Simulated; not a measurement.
## CdCl$_{2}$: consecutive steps of a trajectory

The calculation used an electronic-structure code, DFT PBEsol, scalar-relativistic, plane waves, PAW. The runs took a 420 eV cutoff, a shifted (0.5, 0.5, 0.0 steps) 2×2×1 mesh and Fermi–Dirac smearing (0.1 eV). The mesh is coarse. No spin polarisation.

18 atoms, starting at 1.04 times the perfect crystal's volume (space group R-3m, the cell as given, not relaxed at this level); Nosé–Hoover thermostat at 1200 K, fixed cell; 27 steps of 12 fs. The run is short and not equilibrated. The time step is too long for these atoms, so the motion is inaccurate.

Positions in Å, velocities in 0.01 Å/fs, forces in eV/Å; dE is the potential energy from the first frame shown.

```xyz
18
Lattice="-3.9042 -6.7622 0.0000 -5.8563 -1.1270 -5.8958 3.9042 -4.5081 -5.8958" Properties=species:S:1:pos:R:3:v100:R:3:forces:R:3 pbc="T T T" time_fs=108.00 dE_eV=0.0000 T_K=754
Cd   -5.7368   -7.8402   -5.7524   -0.0222    0.0683    0.0767   -0.2496    0.6445   -0.6183
Cd   -1.9934   -8.1001   -5.6831    0.0376    0.0044    0.0475   -0.2197    1.2123   -0.1630
Cd   -3.9090   -4.3269   -5.9109    0.2008    0.0605   -0.1992   -0.2957   -0.4388    0.0422
Cd    0.1974   -4.4137   -6.4089   -0.1011   -0.3021   -0.4716   -0.2693   -0.3521    0.1084
Cd   -2.1528   -3.4591    0.2134   -0.1974    0.1288    0.0429    1.4353    0.8152    0.1012
Cd    0.0774   -0.0842   -0.0600    0.0967   -0.1740   -0.1741   -0.7748    0.1280    0.8594
Cl   -3.7900   -6.9335   -4.3770   -0.4028    0.0282    0.1853   -0.4015    0.5833   -0.0599
Cl   -0.1471   -6.5620   -4.7544    0.8071   -0.4139    0.4733    0.1318    0.5638    0.5279
Cl   -2.1027   -3.1723   -4.4348    0.7062   -0.1505    0.8790   -0.0118   -0.2971   -0.3697
Cl    1.9032   -3.4250   -4.4844   -0.3346    0.5155   -0.2967   -0.0787   -1.1371    0.0189
Cl   -6.0994   -3.5178   -4.3526    0.2937    0.0637    0.3613    0.8149    0.2555   -0.6951
Cl   -7.7808   -6.6560   -4.3530    0.2616    0.2057    1.0297    0.0320   -0.8058    0.0758
Cl   -1.7335   -1.4000   -1.4865   -0.1018   -0.3480   -0.4427   -0.3671    0.5865    0.2545
Cl   -7.9377   -8.9032   -7.3034   -0.3963   -0.0456   -0.0087    0.7250   -0.4175   -0.2150
Cl   -0.0080   -8.9462   -6.9152   -0.7325   -0.0185    0.3388   -0.5059   -0.9938   -1.7642
Cl   -5.9988   -5.8308   -7.6424   -0.8560    0.2494   -0.0757    0.2882   -0.0650    1.4997
Cl   -3.7069   -8.7807   -7.4812    0.7508    0.3775   -0.4202   -0.4596   -0.7181    0.4765
Cl   -2.1077   -5.5951   -7.2095   -0.0410    0.2151    0.1257    0.2066    0.4364   -0.0791
18
Lattice="-3.9042 -6.7622 0.0000 -5.8563 -1.1270 -5.8958 3.9042 -4.5081 -5.8958" Properties=species:S:1:pos:R:3:v100:R:3:forces:R:3 pbc="T T T" time_fs=120.00 dE_eV=0.3027 T_K=677
Cd   -5.7411   -7.8279   -5.7468   -0.0537    0.1243    0.0266   -0.3355    0.3782   -0.3899
Cd   -1.9901   -8.0921   -5.6783   -0.0015    0.1597    0.0453   -0.5515    1.7489    0.0877
Cd   -3.8863   -4.3223   -5.9350    0.1758    0.0255   -0.1781   -0.3164   -0.2693    0.4952
Cd    0.1834   -4.4528   -6.4658   -0.1234   -0.3364   -0.4740   -0.0887   -0.0995    0.1636
Cd   -2.1680   -3.4383    0.2193   -0.0511    0.1792    0.0447    1.4909    0.0598   -0.0961
Cd    0.0844   -0.1047   -0.0760    0.0036   -0.1588   -0.0771   -1.0690    0.2798    1.1095
Cl   -3.8471   -6.9186   -4.3555   -0.4930    0.2197    0.1458   -0.0560    0.5638   -0.2176
Cl   -0.0459   -6.6015   -4.6862    0.7883   -0.2144    0.6507   -0.4166    0.7257    0.4393
Cl   -2.0167   -3.1965   -4.3347    0.6864   -0.2237    0.6843   -0.2577   -0.1113   -0.9895
Cl    1.8607   -3.3843   -4.5203   -0.3813    0.0760   -0.2503   -0.1314   -1.6183    0.3240
Cl   -6.0475   -3.5050   -4.3220    0.5646    0.1554    0.0981    0.7537    0.2827   -0.9667
Cl   -7.7482   -6.6467   -4.2257    0.2628   -0.0082    0.9983   -0.0805   -0.5255   -0.4839
Cl   -1.7531   -1.4310   -1.5356   -0.2238   -0.1577   -0.3382   -0.3457    0.6329    0.4686
Cl   -7.9719   -8.9169   -7.3087   -0.1189   -0.1931   -0.1011    1.0296   -0.4611   -0.3394
Cl   -0.1074   -8.9679   -6.9084   -0.7673   -0.3387   -0.2130    0.4525   -0.9306   -1.6301
Cl   -6.0977   -5.8017   -7.6222   -0.7838    0.2197    0.4236    0.3289   -0.1666    1.5223
Cl   -3.6242   -8.7486   -7.5232    0.5776    0.1457   -0.2578   -0.7426   -0.7582    0.5904
Cl   -2.1087   -5.5603   -7.1957    0.0477    0.3398    0.1024    0.3361    0.2684   -0.0874
18
Lattice="-3.9042 -6.7622 0.0000 -5.8563 -1.1270 -5.8958 3.9042 -4.5081 -5.8958" Properties=species:S:1:pos:R:3:v100:R:3:forces:R:3 pbc="T T T" time_fs=132.00 dE_eV=0.2719 T_K=734
Cd   -5.7497   -7.8104   -5.7460   -0.0949    0.1547   -0.0031   -0.4205    0.1283   -0.1950
Cd   -1.9937   -8.0618   -5.6722   -0.0555    0.3346    0.0701   -0.4816    1.5009    0.3597
Cd   -3.8668   -4.3208   -5.9537    0.1443    0.0052   -0.1134   -0.3938   -0.1355    0.8509
Cd    0.1678   -4.4944   -6.5226   -0.1257   -0.3423   -0.4669    0.1201    0.1899    0.2600
Cd   -2.1650   -3.4161    0.2242    0.0929    0.1597    0.0241    1.2930   -0.5422   -0.3256
Cd    0.0783   -0.1223   -0.0785   -0.1040   -0.1358    0.0320   -0.9906    0.2562    1.0233
Cl   -3.9083   -6.8808   -4.3420   -0.4729    0.4049    0.0616    0.2717    0.5111   -0.3178
Cl    0.0420   -6.6134   -4.5982    0.6139   -0.0068    0.7825   -0.7858    0.5676    0.2323
Cl   -1.9380   -3.2260   -4.2707    0.5990   -0.2429    0.3187   -0.4000    0.0383   -1.3458
Cl    1.8117   -3.4068   -4.5445   -0.4309   -0.4120   -0.1678   -0.0952   -1.3403    0.2212
Cl   -5.9639   -3.4806   -4.3290    0.8087    0.2513   -0.2297    0.6113    0.2664   -1.0287
Cl   -7.7177   -6.6580   -4.1135    0.2287   -0.1418    0.8049   -0.1753   -0.2790   -0.8727
Cl   -1.7872   -1.4378   -1.5677   -0.3311    0.0370   -0.1745   -0.2585    0.5719    0.5836
Cl   -7.9662   -8.9495   -7.3277    0.1975   -0.3219   -0.2004    0.9015   -0.2790   -0.2406
Cl   -0.1921   -9.0275   -6.9663   -0.5547   -0.5963   -0.6662    0.9757   -0.5586   -1.0632
Cl   -6.1868   -5.7781   -7.5407   -0.6964    0.1644    0.9254    0.3477   -0.2092    1.4240
Cl   -3.5683   -8.7457   -7.5431    0.3257   -0.0835   -0.0669   -0.8873   -0.6519    0.6103
Cl   -2.0963   -5.5136   -7.1849    0.1659    0.3893    0.0620    0.3677   -0.0349   -0.1758
18
Lattice="-3.9042 -6.7622 0.0000 -5.8563 -1.1270 -5.8958 3.9042 -4.5081 -5.8958" Properties=species:S:1:pos:R:3:v100:R:3:forces:R:3 pbc="T T T" time_fs=144.00 dE_eV=-0.0295 T_K=905
Cd   -5.7639   -7.7908   -5.7476   -0.1439    0.1577   -0.0141   -0.4677   -0.1519   -0.0133
Cd   -2.0034   -8.0118   -5.6615   -0.0886    0.4577    0.1119   -0.1225    0.6805    0.4043
Cd   -3.8517   -4.3210   -5.9622    0.1079   -0.0051   -0.0174   -0.3797   -0.0633    1.0483
Cd    0.1533   -4.5349   -6.5778   -0.1059   -0.3135   -0.4439    0.3247    0.5437    0.4261
Cd   -2.1457   -3.4000    0.2251    0.2090    0.0992   -0.0074    0.8845   -0.7011   -0.2906
Cd    0.0595   -0.1373   -0.0683   -0.1934   -0.1162    0.1228   -0.6683    0.1913    0.7000
Cl   -3.9605   -6.8215   -4.3407   -0.3555    0.5712   -0.0496    0.5169    0.4266   -0.3646
Cl    0.1014   -6.6031   -4.4985    0.3671    0.1088    0.8198   -0.8081    0.1319   -0.1377
Cl   -1.8730   -3.2548   -4.2582    0.4735   -0.2173   -0.1298   -0.4587    0.1569   -1.4181
Cl    1.7574   -3.4832   -4.5606   -0.4473   -0.7451   -0.1560    0.0681   -0.6040   -0.1218
Cl   -5.8535   -3.4448   -4.3771    0.9911    0.3369   -0.5436    0.3560    0.2086   -0.8306
Cl   -7.6933   -6.6807   -4.0326    0.1659   -0.2105    0.5086   -0.2423   -0.1125   -1.0527
Cl   -1.8325   -1.4221   -1.5775   -0.3930    0.1907    0.0066   -0.0606    0.3507    0.5399
Cl   -7.9245   -8.9942   -7.3568    0.4381   -0.3713   -0.2489    0.5200    0.0341   -0.0189
Cl   -0.2405   -9.1110   -7.0682   -0.2680   -0.7227   -0.9041    0.8496   -0.1058   -0.2631
Cl   -6.2648   -5.7622   -7.4002   -0.5984    0.1075    1.3660    0.3609   -0.1619    1.0841
Cl   -3.5461   -8.7686   -7.5393    0.0450   -0.2645    0.1313   -0.8634   -0.4278    0.5986
Cl   -2.0689   -5.4669   -7.1808    0.2629    0.3287   -0.0133    0.1906   -0.3958   -0.2900
18
Lattice="-3.9042 -6.7622 0.0000 -5.8563 -1.1270 -5.8958 3.9042 -4.5081 -5.8958" Properties=species:S:1:pos:R:3:v100:R:3:forces:R:3 pbc="T T T" time_fs=156.00 dE_eV=-0.1961 T_K=1019
Cd   -5.7842   -7.7726   -5.7494   -0.1935    0.1244   -0.0029   -0.4214   -0.5584    0.2333
Cd   -2.0150   -7.9520   -5.6454   -0.0900    0.5033    0.1492    0.1358   -0.0114    0.2611
Cd   -3.8409   -4.3220   -5.9578    0.0850   -0.0134    0.0879   -0.1087   -0.0946    0.9816
Cd    0.1424   -4.5696   -6.6291   -0.0694   -0.2425   -0.3976    0.4248    0.9600    0.6639
Cd   -2.1149   -3.3923    0.2224    0.2732    0.0399   -0.0185    0.2527   -0.4819    0.0816
Cd    0.0319   -0.1502   -0.0491   -0.2518   -0.0929    0.1787   -0.3641    0.3080    0.3177
Cl   -3.9936   -6.7438   -4.3539   -0.1719    0.7040   -0.1737    0.6455    0.2963   -0.3796
Cl    0.1301   -6.5873   -4.4016    0.1386    0.0717    0.7242   -0.6285   -0.3724   -0.5580
Cl   -1.8244   -3.2781   -4.3018    0.3340   -0.1527   -0.5749   -0.4534    0.2652   -1.2589
Cl    1.7044   -3.5855   -4.5819   -0.4009   -0.8576   -0.2341    0.2768    0.0289   -0.3289
Cl   -5.7262   -3.3998   -4.4595    1.0667    0.4002   -0.7475   -0.0393    0.1269   -0.3266
Cl   -7.6779   -6.7085   -3.9915    0.0810   -0.2355    0.1727   -0.2955   -0.0092   -1.0540
Cl   -1.8815   -1.3921   -1.5661   -0.3644    0.2439    0.1484    0.2895   -0.0556    0.3176
Cl   -7.8611   -9.0386   -7.3874    0.5661   -0.3255   -0.2388    0.1925    0.2963    0.1157
Cl   -0.2564   -9.2008   -7.1832   -0.0396   -0.7242   -0.9034    0.5718    0.1997    0.3960
Cl   -6.3304   -5.7523   -7.2130   -0.4771    0.0764    1.6303    0.4587   -0.0416    0.3224
Cl   -3.5575   -8.8091   -7.5116   -0.2143   -0.3635    0.3293   -0.7131   -0.1341    0.5817
Cl   -2.0332   -5.4347   -7.1881    0.2635    0.1518   -0.1221   -0.2241   -0.7223   -0.3668
18
Lattice="-3.9042 -6.7622 0.0000 -5.8563 -1.1270 -5.8958 3.9042 -4.5081 -5.8958" Properties=species:S:1:pos:R:3:v100:R:3:forces:R:3 pbc="T T T" time_fs=168.00 dE_eV=0.0356 T_K=957
Cd   -5.8103   -7.7609   -5.7483   -0.2329    0.0398    0.0361   -0.2608   -1.1182    0.5192
Cd   -2.0250   -7.8911   -5.6257   -0.0725    0.4945    0.1705    0.2356   -0.3536    0.0913
Cd   -3.8313   -4.3242   -5.9411    0.1050   -0.0316    0.1694    0.4614   -0.2493    0.5513
Cd    0.1366   -4.5931   -6.6732   -0.0347   -0.1289   -0.3254    0.2700    1.3198    0.8792
Cd   -2.0802   -3.3904    0.2207    0.2575    0.0192    0.0238   -0.6596    0.0676    0.7392
Cd   -0.0009   -0.1596   -0.0255   -0.2848   -0.0445    0.1950   -0.1736    0.6590   -0.0723
Cl   -4.0018   -6.6526   -4.3824    0.0386    0.7837   -0.2980    0.6522    0.1005   -0.3530
Cl    0.1346   -6.5859   -4.3247   -0.0382   -0.1106    0.5030   -0.4606   -0.7416   -0.8719
Cl   -1.7928   -3.2914   -4.3962    0.2033   -0.0556   -0.9487   -0.3802    0.3423   -0.9373
Cl    1.6612   -3.6889   -4.6167   -0.2884   -0.8018   -0.3425    0.4544    0.4145   -0.2997
Cl   -5.5976   -3.3487   -4.5565    0.9819    0.4406   -0.7354   -0.6056    0.0689    0.4918
Cl   -7.6739   -6.7372   -3.9912   -0.0243   -0.2371   -0.1401   -0.3531    0.0286   -0.8639
Cl   -1.9200   -1.3636   -1.5419   -0.2045    0.1490    0.2020    0.7250   -0.5500   -0.0109
Cl   -7.7887   -9.0722   -7.4141    0.6120   -0.2128   -0.2037    0.0163    0.4270    0.1264
Cl   -0.2500   -9.2847   -7.2849    0.1155   -0.6508   -0.7277    0.3741    0.3342    0.7803
Cl   -6.3792   -5.7439   -7.0091   -0.2723    0.0732    1.5661    0.8414    0.0129   -0.9122
Cl   -3.5975   -8.8558   -7.4603   -0.4199   -0.3635    0.5172   -0.5077    0.1786    0.5173
Cl   -2.0057   -5.4305   -7.2101    0.1281   -0.1194   -0.2468   -0.6293   -0.9413   -0.3748
18
Lattice="-3.9042 -6.7622 0.0000 -5.8563 -1.1270 -5.8958 3.9042 -4.5081 -5.8958" Properties=species:S:1:pos:R:3:v100:R:3:forces:R:3 pbc="T T T" time_fs=180.00 dE_eV=0.4924 T_K=804
Cd   -5.8401   -7.7630   -5.7407   -0.2548   -0.0993    0.0973   -0.0731   -1.5715    0.6440
Cd   -2.0323   -7.8333   -5.6045   -0.0469    0.4614    0.1756    0.2836   -0.4657   -0.0569
Cd   -3.8157   -4.3296   -5.9172    0.1856   -0.0684    0.1935    1.0488   -0.4468   -0.1499
Cd    0.1341   -4.6005   -6.7072   -0.0259    0.0070   -0.2402   -0.0882    1.3401    0.8812
Cd   -2.0531   -3.3877    0.2281    0.1429    0.0625    0.1337   -1.6414    0.7575    1.3653
Cd   -0.0365   -0.1609   -0.0023   -0.3027    0.0446    0.1734   -0.0644    1.0709   -0.4160
Cl   -3.9843   -6.5557   -4.4254    0.2377    0.7863   -0.3992    0.5505   -0.1764   -0.2258
Cl    0.1209   -6.6138   -4.2809   -0.1765   -0.3809    0.2020   -0.3735   -0.8851   -1.0128
Cl   -1.7757   -3.2915   -4.5295    0.1107    0.0511   -1.1977   -0.2048    0.3113   -0.4626
Cl    1.6352   -3.7779   -4.6641   -0.1305   -0.6479   -0.4135    0.5366    0.6125   -0.0909
Cl   -5.4905   -3.2940   -4.6359    0.7041    0.4717   -0.4451   -1.1943    0.0685    1.3547
Cl   -7.6837   -6.7654   -4.0251   -0.1531   -0.2350   -0.3669   -0.4253    0.0121   -0.4953
Cl   -1.9305   -1.3563   -1.5176    0.0627   -0.0827    0.1580    0.9193   -0.8725   -0.2793
Cl   -7.7142   -9.0897   -7.4363    0.6148   -0.0775   -0.1715   -0.0705    0.4185    0.0922
Cl   -0.2286   -9.3570   -7.3578    0.2206   -0.5418   -0.4569    0.2499    0.4031    0.9468
Cl   -6.3957   -5.7348   -6.8372    0.1039    0.0653    1.0934    1.4722   -0.0695   -2.1374
Cl   -3.6583   -8.8964   -7.3875   -0.5590   -0.2625    0.6699   -0.2868    0.4763    0.3491
Cl   -2.0025   -5.4634   -7.2473   -0.0785   -0.4391   -0.3639   -0.6386   -0.9834   -0.3063
```

What is the next frame?

```xyz
18
Lattice="-3.9042 -6.7622 0.0000 -5.8563 -1.1270 -5.8958 3.9042 -4.5081 -5.8958" Properties=species:S:1:pos:R:3:v100:R:3:forces:R:3 pbc="T T T" time_fs=192.00 dE_eV=0.5602 T_K=804
Cd   -5.8714   -7.7848   -5.7249   -0.2652   -0.2569    0.1563   -0.0262   -1.4169    0.4508
Cd   -2.0363   -7.7803   -5.5835   -0.0160    0.4199    0.1654    0.3287   -0.5146   -0.2090
Cd   -3.7867   -4.3407   -5.8947    0.2967   -0.1106    0.1517    1.0136   -0.3382   -0.7310
Cd    0.1304   -4.5914   -6.7308   -0.0467    0.1221   -0.1678   -0.3015    0.8693    0.6037
Cd   -2.0459   -3.3754    0.2528   -0.0269    0.1412    0.2727   -1.6780    0.7297    1.2528
Cd   -0.0736   -0.1489    0.0162   -0.3082    0.1655    0.1234    0.0779    1.2356   -0.6144
Cl   -3.9447   -6.4638   -4.4782    0.3930    0.6860   -0.4301    0.3610   -0.5298    0.0882
Cl    0.0922   -6.6773   -4.2762   -0.3016   -0.6622   -0.1163   -0.3625   -0.7721   -0.9412
Cl   -1.7663   -3.2792   -4.6837    0.0925    0.1094   -1.2645    0.0806    0.0356    0.2074
Cl    1.6299   -3.8445   -4.7160    0.0291   -0.4477   -0.4040    0.4470    0.6820    0.2000
Cl   -5.4286   -3.2355   -4.6633    0.3024    0.4850    0.0450   -1.3280   -0.0468    1.6707
Cl   -7.7106   -6.7936   -4.0793   -0.3032   -0.2326   -0.4773   -0.4652    0.0314   -0.1278
Cl   -1.9049   -1.3834   -1.5040    0.3141   -0.3613    0.0553    0.5963   -0.8055   -0.3624
Cl   -7.6411   -9.0908   -7.4552    0.5873    0.0358   -0.1449   -0.1734    0.2778    0.0907
Cl   -0.1970   -9.4148   -7.3946    0.2950   -0.4053   -0.1546    0.1730    0.4917    0.9423
Cl   -6.3543   -5.7282   -6.7466    0.5990    0.0834    0.3693    1.5152    0.1707   -2.3873
Cl   -3.7317   -8.9189   -7.2995   -0.6237   -0.0698    0.7508   -0.0355    0.7240    0.0568
Cl   -2.0245   -5.5359   -7.2975   -0.2223   -0.7464   -0.4534   -0.2230   -0.8239   -0.1903
```

Wall times with 18 atoms in the input: PBEsol single point, 4.1 s; PBEsol dynamics run, 2.2 min. They ran on 4 threads (processor not recorded). Launch command: `dft run input.yaml --threads 4 --pin off --max-ram 5120MiB --backend cpu --events-out ev --progress --plain --runs-dir out`. This isn't a like-for-like benchmark. The program was a development build.
